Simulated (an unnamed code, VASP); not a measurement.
## NiO2 in VASP and in the unnamed code

```xyz
3
Lattice="2.7988 0.0000 0.0000 -1.3994 2.4238 0.0000 0.0000 0.0000 4.6183" Properties=species:S:1:pos:R:3 pbc="T T T"
Ni    0.0000    0.0000    2.3091
O     0.0000    1.6159    1.3576
O     1.3994    0.8079    3.2607
```

The cell comes from a database or a generator and needn't be the stable form of this composition.

Alike in both runs: functional r2SCAN; k mesh 11 × 11 × 6; occupations fermi-dirac, width 0.025 eV; collinear spin; Hubbard terms Ni d U = 4.0 eV.

```csv
,VASP,unnamed code
version,VASP 6.6.1,unnamed code
potentials or method,"VASP PAW PBE potentials, release 64 (Ni, O)",JTH PAW
plane-wave cutoff (eV),520,2400
valence electrons in the cell,22,30
task,single point,projected density of states
```

VASP gave:

- gap on the k mesh at the Fermi level (eV): 1.47
- least direct gap on the mesh (eV): 1.73
- pressure (GPa): -8.8
- largest component of the traceless stress (GPa): 3.21
- rms of the force components (eV/Å): 0.260
- net moment per atom (μB): 0.00

Q: Which values does the unnamed code return?

A: gap on the k mesh at the Fermi level (eV): 1.60; least direct gap on the mesh (eV): 1.80; pressure (GPa): -4.5; largest component of the traceless stress (GPa): 1.29; rms of the force components (eV/Å): 0.150; net moment per atom (μB): 0.00.

The programs project onto different local orbitals, so the same U acts differently. Atom by atom the forces differ by 0.110 eV/Å (rms over components). The two sets of potentials don't hold the same shells in valence.

Caveats: the PAW data sets were made with another functional, which shifts forces and pressure a little (VASP); an odd mesh through Γ misses points on the zone boundary, where band edges often lie (VASP); the magnetic or orbital state may not be the lowest (unnamed code); odd divisions of the mesh miss points on the zone boundary, where band edges often lie, so the gap on the mesh can be too wide (unnamed code); the density of states is complete only up to the lowest level of the last band computed (unnamed code); the starting moments weren't kept (unnamed code). The state reached can hang on the start; a lower one may exist.

Cost of the runs:

- unnamed code: 5.9 min of wall time on 2 threads of an AMD EPYC 7R43 (Zen 3), started by `dft run input.yaml --threads 2 --pin off --max-ram 5120MiB --backend cpu --events-out ev --progress --plain --runs-dir out`.

Each time is that of a single run on a shared host, so it is rough. A run may also have computed things that aren't shown. The unnamed code was a development build.
